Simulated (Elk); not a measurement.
A run of Elk 11.2.3 (patched build) is set up as follows.

Contents of elk.in:

```
tasks
  0
  21
  10

xctype
  100 208 12

rgkmax
  8.0

gmaxvr
  14.0

lmaxapw
  10

lmaxo
  10

nrmtscf
  1.5

nempty
  8

epsengy
  1e-05

maxscl
  120

stype
  3

swidth
  0.001837466

mixtype
  1

beta0
  0.15

metagga
  .true.

wplot
  200 100 1
  -0.6 0.5

plot1d
  12 80
  0.0 0.0 0.0
  0.3234593264 0.3234593264 -0.3234593264
  0.2950845098 0.3518341431 -0.2950845098
  0.0 0.5 0.0
  0.25 0.25 0.25
  0.5 0.0 0.0
  0.6765406736 -0.3234593264 0.3234593264
  0.5 -0.5 0.5
  0.0 0.0 0.0
  -0.4716251834 0.4716251834 0.4716251834
  0.0 0.0 0.5
  0.25 0.25 0.25

sppath
  './'

avec
  -4.71656365500 5.00940506390 2.71543628560
  4.71656365500 -5.00940506390 2.71543628560
  4.71656365500 5.00940506390 -2.71543628560

atoms
  1
  'Ge.in'
  2
  0.3140570000 0.0640570000 0.2500000000   0.000 0.000 0.000
  0.6859430000 0.9359430000 0.7500000000   0.000 0.000 0.000

ngridk
  11 11 11
```

Ge.in

```
 'Ge'                                       : spsymb
 'germanium'                                : spname
  -32.0000                                  : spzn
   132414.6196                              : spmass
  0.353553E-06    2.4000    46.1060    500    : rminsp, rmt, rmaxsp, nrmt
  12                                        : nstsp
   1   0   1   2.00000  T                   : nsp, lsp, ksp, occsp, spcore
   2   0   1   2.00000  T
   2   1   1   2.00000  T
   2   1   2   4.00000  T
   3   0   1   2.00000  T
   3   1   1   2.00000  T
   3   1   2   4.00000  T
   3   2   2   4.00000  F
   3   2   3   6.00000  F
   4   0   1   2.00000  F
   4   1   1   1.00000  F
   4   1   2   1.00000  F
   1                                        : apword
    0.1500   0  F                           : apwe0, apwdm, apwve
   0                                        : nlx
   5                                        : nlorb
   0   2                                    : lorbl, lorbord
    0.1500   0  F                           : lorbe0, lorbdm, lorbve
    0.1500   1  F
   1   2                                    : lorbl, lorbord
    0.1500   0  F                           : lorbe0, lorbdm, lorbve
    0.1500   1  F
   2   2                                    : lorbl, lorbord
    0.1500   0  F                           : lorbe0, lorbdm, lorbve
    0.1500   1  F
   2   2                                    : lorbl, lorbord
    0.1500   0  F                           : lorbe0, lorbdm, lorbve
   -1.0759   0  T
   0   2                                    : lorbl, lorbord
    0.1500   0  F                           : lorbe0, lorbdm, lorbve
   -0.4380   0  T
```

Potentials or basis: APW+lo.

Launch:

```sh
$ OMP_NUM_THREADS=2 elk
```

Question: Predict the density of states at the Fermi level.

Answer: 0.69 states/eV per cell.

Question: What does it give for the band gap along the path?

Answer: None (metal or under the smearing width).

Levels at the corners of the path, in eV from the Fermi level:
```
point  band 12  band 13  band 14  band 15  band 16  band 17
    Γ    -3.62    -2.44    -2.02     3.42     7.12     7.29
    X    -6.50    -3.84    -3.70    -3.36     3.88     5.60
    L    -6.54    -3.94    -3.82    -3.00     3.69     5.82
    T    -5.91    -3.29    -2.32    -1.90     3.11     4.12
    W    -6.93    -4.35    -4.35     3.87     3.87     5.29
    R    -6.93    -1.88    -1.60    -0.88     1.50     3.28
   X1    -6.50    -3.84    -3.70    -3.36     3.88     5.60
    Z    -8.16    -5.90    -5.64     4.49     6.81    11.03
    Γ    -3.62    -2.44    -2.02     3.42     7.12     7.29
    Y    -8.32    -5.88    -5.45     4.50     6.82    10.97
    S   -10.34     0.56     0.56     2.39     2.39     6.92
    W    -6.93    -4.35    -4.35     3.87     3.87     5.29
```

Caveat: this is a model potential without an energy functional, so only levels have meaning; some core charge leaks from the spheres.

Cost: the Elk run behind this (2 atoms in its input) took 10 min (wall time) on 2 threads of AMD EPYC 7R43 (Zen 3). The host was shared, so the time is rough.
